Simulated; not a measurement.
**CdS: how well frozen cores do**

Aim: solve CdS at one geometry with full-potential LAPW, PAW with frozen cores and datasets made for this crystal, and see where they agree.

Program: an electronic-structure code. Level of theory: DFT PBE, scalar-relativistic. These are calculated values, not measurements.

**What was measured.**

From “Isotope dependence of band-gap energy”, 2008, arxiv:0807.2152, for a bulk crystal of CdS: band gap 2.5809 ± 0.0002 eV.

The runs below are set against these values where they give the same quantity.

## (1) Starting point

Symmetry: P6_3mc, No. 186, hexagonal system. The conventional cell has a = 4.135 Å, b = 4.135 Å, c = 6.749 Å, α = 90.00°, β = 90.00°, γ = 120.00°. Around Cd (site symmetry 3m) lie 4 S at 2.51 to 2.60 Å. S (site symmetry 3m) is surrounded by 4 Cd at 2.51 to 2.60 Å.

As a file:

```cif
data_structure
_symmetry_space_group_name_H-M 'P6_3mc'
_symmetry_Int_Tables_number 186
_cell_length_a 4.1348
_cell_length_b 4.1348
_cell_length_c 6.7490
_cell_angle_alpha 90.000
_cell_angle_beta 90.000
_cell_angle_gamma 120.000
_cell_volume 99.93
loop_
_atom_site_label
_atom_site_type_symbol
_atom_site_symmetry_multiplicity
_atom_site_Wyckoff_symbol
_atom_site_fract_x
_atom_site_fract_y
_atom_site_fract_z
_atom_site_occupancy
Cd1 Cd 2 b 0.33333 0.66667 0.00000 1
S1 S 2 b 0.33333 0.66667 0.38500 1
```

The file gives the conventional cell by its symmetry; the runs use the cell typed in the input.

Structure: COD 9008862, as refined from experiment and not relaxed.

Atoms are numbered in the order of the input: Cd1, Cd2, S3, S4.

## (2) Full-potential LAPW

The input, input.yaml:

```yaml
crystal:
  lattice:
    - [4.1347992034, 0.0, 0.0]
    - [-2.0673996017, 3.5808411497, 0.0]
    - [0.0, 0.0, 6.749]
  atoms:
    - { symbol: Cd, position: [0.3333333333, 0.6666666667, 0.0] }
    - { symbol: Cd, position: [0.6666666667, 0.3333333333, 0.5] }
    - { symbol: S, position: [0.3333333333, 0.6666666667, 0.385] }
    - { symbol: S, position: [0.6666666667, 0.3333333333, 0.885] }
kpoints:
  mp_grid: { grid: [7, 7, 4] }
  band_path:
    path:
      - [0.0, 0.0, 0.0]
      - [0.5, 0.0, 0.0]
      - [0.3333333333, 0.3333333333, 0.0]
      - [0.0, 0.0, 0.0]
      - [0.0, 0.0, 0.5]
      - [0.5, 0.0, 0.5]
      - [0.3333333333, 0.3333333333, 0.5]
      - [0.0, 0.0, 0.5]
      - [0.5, 0.0, 0.5]
    npoints: 14
scf:
  occupations: { method: fermi_dirac, width: 0.01 }
hamiltonian:
  xc: pbe
  pseudopotentials: { kind: all_electron, lapw: { basis_error: 0.001 } }
output:
  forces: true
  stress: true
  eigenvalues: true
  fatbands: true
  populations: true
  dos: { projected: true, de: 0.2, e_range: [-14, 8] }
```

On the command line:

```bash
dft run input.yaml --threads 1 --pin off --max-ram 4096MiB --backend cpu --events-out ev --progress --plain --runs-dir out
```

What it wrote:

```text
Cd: projections on atomic orbitals take those of the free atom 1s2 2s2 2p6 3s2 3p6 3d10 4s2 4p6 4d10 5s2, of charge +0.00 (hamiltonian.pseudopotentials.projection_atoms)
S: projections on atomic orbitals take those of the free atom 1s2 2s2 2p6 3s2 3p4, of charge +0.00 (hamiltonian.pseudopotentials.projection_atoms)
LAPW: plane waves up to 8.100 Å⁻¹, error target 1.0e-3 eV per atom; small_component_spin mean_spin; S in spheres of 1.089 Å, 14 of its electrons in bands, Dirac shells []; Cd in spheres of 1.421 Å, 20 of its electrons in bands, Dirac shells []
Engine: dft
Pseudopotentials: kind: all_electron
Pseudopotential: Cd, LAPW, valence charge 20, Koelling and Harmon's equation, gaussian nucleus
Pseudopotential: S, LAPW, valence charge 14, Koelling and Harmon's equation, gaussian nucleus
Functional definition: PBE
  parameter kappa = 0.804
  parameter beta = 0.06672455060314922
  exchange = pbe_x(kappa = kappa, mu = beta*pi^2/3)
  correlation = pbe_c(beta = beta)
Crystal: 4 atoms, lattice volume = 99.926 Å³
Basis set: ecut = 249.95751960225974 eV, 917 PW (Γ), exchange–correlation at level 2
Bands: 41, of which v1, the nominal top of the filled ones, is band 34 counted from 1 (33 counted from 0)
Symmetry: 12 space group operations
Space group: P63mc (ITA 186), of the structure as read, at distance tolerance 4.6e-5 Å
k-points: 24 of 196 (time reversal used)
Non-local potential: Cd, projectors of the file, none
Non-local potential: S, projectors of the file, none
Initial density: superposition of atomic densities (chi_scale 0.1, normalization cell, long waves kept (reshape's long-wave potential 0.00 eV rms))
Initial wavefunctions: plane waves of lowest kinetic energy (no species holds an atomic orbital)
Functional: x = pbe(κ = 0.804, μ = 0.2195149727645171), c = pbe(β = 0.06672455060314922)
iter 1 solved again at ethr=4.34e-3 eV; its pass at ethr=1.00e-1 eV (dr2=2.95e0 eV) is discarded
SCF iter   1: F=—  HF=-326199.905019 eV  |F-HF|=—  |Δ(HF+E_count)|=         —  Δρ=3.81e-2  dr2=2.95e0  ethr=4.34e-3  ⟨swp⟩=2.0  Hψ=6714  notcnv=0
preconditioner: auto → Resta (q_TF=auto, 2.559 Å⁻¹)  ε∞=4.7  [insulator: Δε(μ)=1.786 eV  Ē_g=11.597 eV  σ=0.010 eV  W_gap=1.00  n_scr=34 (ndim 8)  ℏωp=22.3 eV  f_vac=0.139  D(μ)=0.00/eV (n_scr^D=0)  ε∞_Penn≈4.7]
SCF iter   2: F=—  HF=-326198.903779 eV  |F-HF|=—  |Δ(HF+E_count)|=    1.00e0  Δρ=1.57e-2  dr2=4.65e-1  ethr=4.34e-3  ⟨swp⟩=3.0  Hψ=2951  notcnv=0
SCF iter   3: F=—  HF=-326198.820318 eV  |F-HF|=—  |Δ(HF+E_count)|=   8.35e-2  Δρ=8.04e-3  dr2=1.16e-1  ethr=6.84e-4  ⟨swp⟩=2.0  Hψ=2876  notcnv=0
iter 4 solved again at ethr=1.21e-5 eV; its pass at ethr=1.71e-4 eV (dr2=8.22e-3 eV) is discarded
SCF iter   4: F=—  HF=-326198.812095 eV  |F-HF|=—  |Δ(HF+E_count)|=         —  Δρ=2.51e-3  dr2=8.19e-3  ethr=1.21e-5  ⟨swp⟩=2.0  Hψ=5069  notcnv=0
the basis was enlarged: its passes take 3.0 MiB over the memory plan, 1 of 1 planned eigensolver slots
SCF iter   5: F=—  HF=-326198.811703 eV  |F-HF|=—  |Δ(HF+E_count)|=   3.92e-4  Δρ=7.88e-4  dr2=6.66e-4  ethr=1.20e-5  ⟨swp⟩=2.2  Hψ=2900  notcnv=0
SCF iter   6: F=—  HF=-326198.813005 eV  |F-HF|=—  |Δ(HF+E_count)|=   1.30e-3  Δρ=2.65e-4  dr2=1.10e-4  ethr=9.80e-7  ⟨swp⟩=3.0  Hψ=3059  notcnv=0
SCF iter   7: F=—  HF=-326198.813329 eV  |F-HF|=—  |Δ(HF+E_count)|=   3.24e-4  Δρ=6.08e-5  dr2=7.36e-6  ethr=1.62e-7  ⟨swp⟩=3.0  Hψ=3169  notcnv=0
SCF iter   8: F=—  HF=-326198.813354 eV  |F-HF|=—  |Δ(HF+E_count)|=   2.47e-5  Δρ=2.00e-5  dr2=7.84e-7  ethr=1.08e-8  ⟨swp⟩=3.0  Hψ=3055  notcnv=0
SCF iter   9: F=-326198.813355 eV  HF=-326198.813355 eV  |F-HF|=3.75e-8  |Δ(HF+E_count)|=   1.02e-6  Δρ=3.87e-6  dr2=2.01e-8  ethr=1.15e-9  ⟨swp⟩=3.0  Hψ=3002  notcnv=0
SCF 1 converged in 9 iterations: F = -326198.813355 eV  dr2 = 2.01e-8
NSCF: frozen V_eff on 113 k-points
SCF converged after 9 iterations
Free energy (F): -326198.813355 eV
Harris-Foulkes:  -326198.813355 eV  (|F-HF|=3.75e-8)
Internal energy: -326198.813355 eV  (E = F + TS)
E sigma→0 (E₀):  -326198.813355 eV
Fermi energy:    8.253382 eV
--- Per-component energies (eV) ---
  E_band       = -3460.577784
  E_kinetic    = 340778.368204
  E_xc         = -9816.554791
  E_electrostatic = -657160.626767  (all electrons and nuclei)
  E_smearing   = -0.000000  (= −TS)
  E_closure    = 0.000000  (closes the sum)
  E_atoms      = -326186.558096  (free atoms, spherical and without spin; not in F)
  Σ components = -326198.813355   (vs F -326198.813355, Δ=0.00e0)
  Basis errors (estimates in eV, not in F): energy 4.4e-4 per atom: plane waves 4.1e-4 (2.4e-4 summed), levels above the bands 3.1e-271, relativity 5.5e-8, radial functions 3.7e-5, core shells 2.6e-7; eigenvalues (radial functions only) 8.9e-7; not estimated: angular momenta, meshes, grids; target (lapw.basis_error) 1.0e-3; muffin-tin radii S 1.089 Å, Cd 1.421 Å
--- Forces (eV/Å), atoms counted from 1 ---
  atom   1  Cd    -0.00000000    -0.00000000     0.26125178
  atom   2  Cd     0.00000000     0.00000000     0.26125178
  atom   3  S      0.00000000    -0.00000000    -0.26127812
  atom   4  S      0.00000000     0.00000000    -0.26127812
  max |Σ_I F_I| component: 5.27e-5 eV/Å
--- Stress (GPa, compression-positive) ---
        3.310870      -0.000000      -0.000000
       -0.000000       3.310870       0.000000
       -0.000000       0.000000       1.059936
  P = ⅓ Tr σ = 2.5606 GPa (25.606 kbar)
--- Band table (eV; the first three rows and the last of 24) ---
  k-point 0: bands = ["-196.8059", "-196.8059", "-141.5826", "-141.5826", "-141.5826", "-141.5826", "-141.5746", "-141.5746", "-93.6495", "-93.6495", "-54.7225", "-54.7219", "-54.7196", "-54.7196", "-54.7195", "-54.7195", "-4.6897", "-4.2774", "-0.0604", "-0.0604", "0.0088", "0.0088", "0.0106", "0.3810", "0.3810", "0.4713", "0.4713", "0.8196", "3.4261", "6.9414", "6.9414", "7.5969", "7.6367", "7.6367", "8.8630", "10.3634", "14.1167", "14.1167", "14.3790", "15.1563", "15.1563"]
  k-point 1: bands = ["-196.8059", "-196.8059", "-141.5826", "-141.5826", "-141.5826", "-141.5826", "-141.5746", "-141.5746", "-93.6495", "-93.6495", "-54.7224", "-54.7220", "-54.7196", "-54.7196", "-54.7195", "-54.7195", "-4.6280", "-4.3355", "-0.0531", "-0.0531", "-0.0043", "-0.0043", "0.0562", "0.3967", "0.3967", "0.4606", "0.4606", "0.5722", "4.0077", "6.6338", "7.0380", "7.0380", "7.5293", "7.5293", "9.7273", "10.4471", "13.8806", "14.1795", "14.1795", "14.6693", "14.8849"]
  k-point 2: bands = ["-196.8059", "-196.8059", "-141.5826", "-141.5826", "-141.5826", "-141.5826", "-141.5746", "-141.5746", "-93.6495", "-93.6495", "-54.7222", "-54.7222", "-54.7195", "-54.7195", "-54.7195", "-54.7195", "-4.4800", "-4.4800", "-0.0315", "-0.0315", "-0.0315", "-0.0315", "0.2321", "0.2321", "0.4311", "0.4311", "0.4311", "0.4311", "5.2493", "5.2493", "7.2783", "7.2783", "7.2783", "7.2783", "10.4588", "10.4588", "13.7495", "13.7495", "14.4407", "14.4407", "14.4407"]
  k-point 23: bands = ["-196.8059", "-196.8059", "-141.5826", "-141.5826", "-141.5826", "-141.5826", "-141.5746", "-141.5746", "-93.6495", "-93.6495", "-54.7222", "-54.7222", "-54.7199", "-54.7199", "-54.7198", "-54.7198", "-4.1686", "-4.1686", "0.1501", "0.1501", "0.1728", "0.1728", "0.3533", "0.3533", "0.4196", "0.4196", "0.9188", "0.9188", "3.6621", "3.6621", "5.3252", "5.3252", "6.5477", "6.5477", "11.9792", "11.9792", "13.6850", "13.6850", "14.2155", "14.2155", "16.3024"]
--- Löwdin populations: 4 sites ---
  site symbol       q [e]
     0     Cd     46.7187
     1     Cd     46.7187
     2      S     17.0947
     3      S     17.0947
  spilling = 0.002915 (of n_electrons = 128.000000)
```

Wall time 62 s (1 thread of Intel Xeon Platinum 8488C (Sapphire Rapids), shared host); peak memory 0.43 GiB.

Result: pressure 2.56 GPa; gap 1.23 eV, direct at Γ; largest force 0.261 eV/Å.

Levels at the path's labelled points, in eV from the valence-band top:

```tsv
point	band 31	band 32	band 33	band 34	band 35	band 36	band 37
Γ	-0.70	-0.04	0.00	0.00	1.23	2.73	6.48
M	-2.54	-1.85	-1.21	-0.83	3.72	3.87	5.12
K	-3.08	-1.76	-1.76	-1.74	4.81	5.10	5.10
Γ	-0.70	-0.04	0.00	0.00	1.23	2.73	6.48
A	-0.36	-0.36	-0.36	-0.36	2.82	2.82	6.11
L	-1.37	-1.37	-1.27	-1.27	3.52	3.52	5.30
H	-2.46	-2.46	-1.06	-1.06	4.40	4.40	6.19
A	-0.36	-0.36	-0.36	-0.36	2.82	2.82	6.11
L	-1.37	-1.37	-1.27	-1.27	3.52	3.52	5.30
```

States per cell in windows of 1 eV (zero at the valence-band top; grid of 0.20 eV, so sharp peaks spill over the borders):

```tsv
from	to	total	Cd 4d	S 3p	Cd 5s
-10	-9	0.00	0.00	0.00	0.00
-9	-8	0.00	0.00	0.00	0.00
-8	-7	16.88	16.17	0.62	0.05
-7	-6	3.12	2.80	0.05	0.05
-6	-5	0.00	0.00	0.00	0.00
-5	-4	0.10	0.00	0.06	0.03
-4	-3	2.99	0.14	1.91	0.81
-3	-2	1.72	0.10	1.36	0.15
-2	-1	4.28	0.23	3.78	0.07
-1	0	2.91	0.19	2.62	0.01
0	1	0.01	0.00	0.01	0.00
1	2	0.01	0.00	0.00	0.01
2	3	0.19	0.00	0.04	0.11
3	4	1.65	0.00	0.35	0.80
4	5	2.14	0.00	0.47	0.87
5	6	2.92	0.01	0.26	0.30
```

## (3) PAW with frozen cores

input.yaml, as its differences from that of step 2:

```diff
@@ -28,3 +28,3 @@
   xc: pbe
-  pseudopotentials: { kind: all_electron, lapw: { basis_error: 0.001 } }
+  pseudopotentials: { kind: paw }
 output:
@@ -33,4 +33,9 @@
   eigenvalues: true
-  fatbands: true
+  efg: { contact_densities: true }
   populations: true
+  bader: true
   dos: { projected: true, de: 0.2, e_range: [-14, 8] }
+  write_density: true
+  write_potential: true
+  elf: true
+  volumetric_format: npy
```

On the command line:

```bash
dft run input.yaml --threads 1 --pin off --max-ram 4096MiB --backend cpu --events-out ev --progress --plain --runs-dir out
```

What it wrote:

```text
Cd: output.efg is read without spin–orbit coupling, which moves field gradients at and beside such atoms by some per cent and up to a factor of two; PAW files take it under magnetization.noncollinear and magnetization.spin_orbit
Engine: dft
Pseudopotentials: kind: paw
Pseudopotential: Cd, paw, valence charge 20, recommended cutoff 420 eV (normal)
Pseudopotential: S, paw, valence charge 6, recommended cutoff 420 eV (normal)
Functional definition: PBE
  parameter kappa = 0.804
  parameter beta = 0.06672455060314922
  exchange = pbe_x(kappa = kappa, mu = beta*pi^2/3)
  correlation = pbe_c(beta = beta)
Crystal: 4 atoms, lattice volume = 99.926 Å³
Basis set: ecut = 420 eV, 1967 PW (Γ), exchange–correlation on 60×60×96 points (8 copies of the dense FFT grid, shifted against one another)
Bands: 32, of which v1, the nominal top of the filled ones, is band 26 counted from 1 (25 counted from 0)
Symmetry: 12 space group operations
Space group: P63mc (ITA 186), of the structure as read, at distance tolerance 4.6e-5 Å
k-points: 24 of 196 (time reversal used)
Non-local potential: Cd, projectors of the file, l = 0: 3, l = 1: 2, l = 2: 2, l = 3: 1
Non-local potential: S, projectors of the file, l = 0: 2, l = 1: 2, l = 2: 2
PAW form: soft (Blöchl's): semilocal exchange-correlation on the pseudo side does not see the compensation charge
PAW one-centre angular grid: Cd, 590 points (default); XC on 64 Gauss nodes
PAW one-centre angular grid: S, 110 points (default); XC on 64 Gauss nodes
Initial density: superposition of atomic densities (neutral atoms: chi_scale 0, normalization atom), corrected by the library's trained network
Initial wavefunctions: pseudopotential atomic-orbital guess
Functional: x = pbe(κ = 0.804, μ = 0.2195149727645171), c = pbe(β = 0.06672455060314922)
SCF iter   1: F=—  HF=-18315.612282 eV  |F-HF|=—  |Δ(HF+E_count)|=         —  Δρ=6.10e-4  dr2=4.18e-4  ethr=1.77e-3  ⟨swp⟩=6.2  Hψ=3181  notcnv=0
preconditioner: auto → Resta (q_TF=auto, 2.447 Å⁻¹)  ε∞=4.7  [insulator: Δε(μ)=1.220 eV  Ē_g=11.651 eV  σ=0.010 eV  W_gap=1.00  n_scr=22 (ndim 8)  ℏωp=22.3 eV  f_vac=0.129  D(μ)=0.00/eV (n_scr^D=0)  ε∞_Penn≈4.7]
SCF iter   2: F=—  HF=-18315.613886 eV  |F-HF|=—  |Δ(HF+E_count)|=   1.60e-3  Δρ=3.05e-4  dr2=1.07e-4  ethr=8.03e-7  ⟨swp⟩=2.8  Hψ=1741  notcnv=0  defer=39
SCF iter   3: F=—  HF=-18315.613949 eV  |F-HF|=—  |Δ(HF+E_count)|=   6.30e-5  Δρ=1.12e-4  dr2=9.86e-6  ethr=2.05e-7  ⟨swp⟩=2.0  Hψ=1162  notcnv=0  defer=39
SCF iter   4: F=—  HF=-18315.613885 eV  |F-HF|=—  |Δ(HF+E_count)|=   6.39e-5  Δρ=4.25e-5  dr2=1.57e-6  ethr=1.90e-8  ⟨swp⟩=2.0  Hψ=1160  notcnv=0  defer=39
iter 5 did not close the SCF: its close was put off for the readings that it lacked (scf_convergence_deferred on its scf_iter line)
SCF iter   5: F=-18315.613889 eV  HF=-18315.613889 eV  |F-HF|=1.16e-7  |Δ(HF+E_count)|=   3.21e-6  Δρ=9.16e-6  dr2=9.57e-8  ethr=3.03e-9  ⟨swp⟩=2.0  Hψ=1160  notcnv=0  defer=39
SCF iter   6: F=-18315.613889 eV  HF=-18315.613889 eV  |F-HF|=4.42e-9  |Δ(HF+E_count)|=   1.35e-7  Δρ=3.09e-6  dr2=1.30e-8  ethr=1.84e-10  ⟨swp⟩=9.0  Hψ=4962  notcnv=0
SCF 1 converged in 6 iterations: F = -18315.613889 eV  dr2 = 1.30e-8
NSCF: frozen V_eff on 113 k-points
SCF converged after 6 iterations
Free energy (F): -18315.613889 eV
Harris-Foulkes:  -18315.613889 eV  (|F-HF|=4.42e-9)
Internal energy: -18315.613889 eV  (E = F + TS)
E sigma→0 (E₀):  -18315.613889 eV
Fermi energy:    7.421425 eV
--- Per-component energies (eV) ---
  E_band       = -1017.508049
  E_kinetic    = 1223.833713
  E_local      = -8056.988361  (includes V_loc(G=0)·N_el)
  E_nonlocal   = 124.338764
  E_hartree    = 3700.110776
  E_xc         = -547.850073
  E_vxc        = -618.307357  (∫ρ·V_xc dr)
  E_paw        = -9367.600374  (= ΣΔE_a)
  E_vpaw       = -1090.613056  (= ΣTr[D̂ρ^β])
  E_aug_tail   = 0.000031  (compensation charges beyond the density's cutoff)
  E_ewald      = -5391.458364
  E_smearing   = -0.000000  (= −TS)
  E_closure    = 0.000000  (closes the sum)
  Σ components = -18315.613889   (vs F -18315.613889, Δ=0.00e0)
--- Forces (eV/Å), atoms counted from 1 ---
  atom   1  Cd     0.00000000     0.00000000     0.26047450
  atom   2  Cd    -0.00000000    -0.00000000     0.26047450
  atom   3  S      0.00000000     0.00000000    -0.26047677
  atom   4  S     -0.00000000     0.00000000    -0.26047677
  max |Σ_I F_I| component: 4.55e-6 eV/Å
--- Stress (GPa, compression-positive) ---
        3.273423       0.000000      -0.000000
        0.000000       3.273423       0.000000
       -0.000000       0.000000       1.032807
  P = ⅓ Tr σ = 2.5266 GPa (25.266 kbar)
--- PAW observables at the nuclei: V_zz in 10²¹ V/m², potentials from the cell's mean, atoms counted from 1 ---
  atom   1  Cd V_zz =    +3.226191   η = 0.0000   by run symmetry: allowed
            electrostatic potential = -7704.069588 V   contact ρ = 1035901.753459 e/Å³
  atom   2  Cd V_zz =    +3.226191   η = 0.0000   by run symmetry: allowed
            electrostatic potential = -7704.069588 V   contact ρ = 1035901.753459 e/Å³
  atom   3  S  V_zz =    -0.704752   η = 0.0000   by run symmetry: allowed
            electrostatic potential = -1633.557753 V   contact ρ = 19766.426160 e/Å³
  atom   4  S  V_zz =    -0.704752   η = 0.0000   by run symmetry: allowed
            electrostatic potential = -1633.557753 V   contact ρ = 19766.426160 e/Å³
--- Band table (eV; the first three rows and the last of 24) ---
  k-point 0: bands = ["-94.4730", "-94.4729", "-55.5478", "-55.5473", "-55.5449", "-55.5449", "-55.5448", "-55.5448", "-5.5224", "-5.1101", "-0.8905", "-0.8905", "-0.8213", "-0.8213", "-0.8194", "-0.4484", "-0.4484", "-0.3581", "-0.3581", "-0.0099", "2.5931", "6.1091", "6.1091", "6.7652", "6.8048", "6.8048", "8.0310", "9.5307", "13.2806", "13.2806", "13.5428", "14.3205"]
  k-point 1: bands = ["-94.4730", "-94.4729", "-55.5477", "-55.5473", "-55.5449", "-55.5449", "-55.5448", "-55.5448", "-5.4606", "-5.1682", "-0.8832", "-0.8832", "-0.8343", "-0.8343", "-0.7738", "-0.4326", "-0.4326", "-0.3688", "-0.3688", "-0.2576", "3.1751", "5.8018", "6.2058", "6.2058", "6.6974", "6.6974", "8.8952", "9.6144", "13.0454", "13.3437", "13.3437", "13.8360"]
  k-point 2: bands = ["-94.4730", "-94.4730", "-55.5475", "-55.5475", "-55.5449", "-55.5449", "-55.5449", "-55.5449", "-5.3127", "-5.3127", "-0.8616", "-0.8616", "-0.8616", "-0.8616", "-0.5979", "-0.5979", "-0.3982", "-0.3982", "-0.3982", "-0.3982", "4.4171", "4.4171", "6.4463", "6.4463", "6.4463", "6.4463", "9.6263", "9.6263", "12.9157", "12.9157", "13.6052", "13.6052"]
  k-point 23: bands = ["-94.4729", "-94.4729", "-55.5475", "-55.5475", "-55.5453", "-55.5453", "-55.5451", "-55.5451", "-5.0014", "-5.0014", "-0.6798", "-0.6798", "-0.6571", "-0.6571", "-0.4762", "-0.4762", "-0.4098", "-0.4098", "0.0893", "0.0893", "2.8292", "2.8292", "4.4924", "4.4924", "5.7153", "5.7153", "11.1461", "11.1461", "12.8518", "12.8518", "13.3820", "13.3820"]
--- Löwdin populations: 4 sites ---
  site symbol       q [e]
     0     Cd     18.7258
     1     Cd     18.7258
     2      S      7.0818
     3      S      7.0818
  spilling = 0.007401 (of n_electrons = 52.000000)
--- Bader charges: 4 sites ---
  site symbol  charge [e]  shift [e]
     0     Cd      0.8582     0.0036
     1     Cd      0.8582     0.0036
     2      S     -0.8582     0.0036
     3      S     -0.8582     0.0036
  estimated error of the sums over rays = 3.2e-4 e
```

Run time: 42 s. Hardware: 1 thread of Intel Xeon Platinum 8488C (Sapphire Rapids), shared host; peak memory 0.52 GiB.

Result: pressure 2.53 GPa; gap 1.23 eV, direct at Γ; largest force 0.260 eV/Å; Vzz Cd1 3.23 (η = 0.00), S3 -0.70 (η = 0.00) (10²¹ V/m²).

```tsv
atom	Bader charge (e)	basin volume (Å³)
Cd1	+0.86	21.11
S3	-0.86	28.86
```

Density in a lattice plane of the grid's cell (edges 4.13 and 6.75 Å, at 0.333 of the third edge), which holds Cd and S.

Ten even steps from '0' (0.02 e/Å³) to '9' (24.56 e/Å³):
```
00000000000000
00000000000000
00000000000000
00000000000000
00000000000000
00000000000000
00000000000000
00000000011000
00000001365200
00000001599400
00000001365200
00000000011000
00000000000000
00000000000000
00000000000000
00000000000000
00000000000000
00000000000000
00000000000000
00000000000000
```
Columns run along the first of these edges and rows up along the second, over one cell in 14 and 20 even steps from the bottom left corner. Atoms in the plane (fractional): Cd at (0.67, 0.50), S at (0.67, 0.89).

ELF in the same plane.

Ten even steps from '0' (0.01) to '9' (0.89):
```
31111489856897
41112599500698
51012699512798
41002589988997
20001368999975
00000123444432
00000011111111
10000112444321
12321124677531
24553124799642
35765214677531
46776312454321
56776411222212
45665311111112
23443200000001
01111000000000
00110000000000
11111112444321
11111136788753
21111368999985
```
Columns run along the first of these edges and rows up along the second, over one cell in 14 and 20 even steps from the bottom left corner. Atoms in the plane (fractional): Cd at (0.67, 0.50), S at (0.67, 0.89).

Both are smooth fields of the valence electrons: close to the nuclei they are not physical.

Outside the cores ELF peaks at 0.88 in the shell around S, 0.8 Å from S.

[end of part 1 of 2]
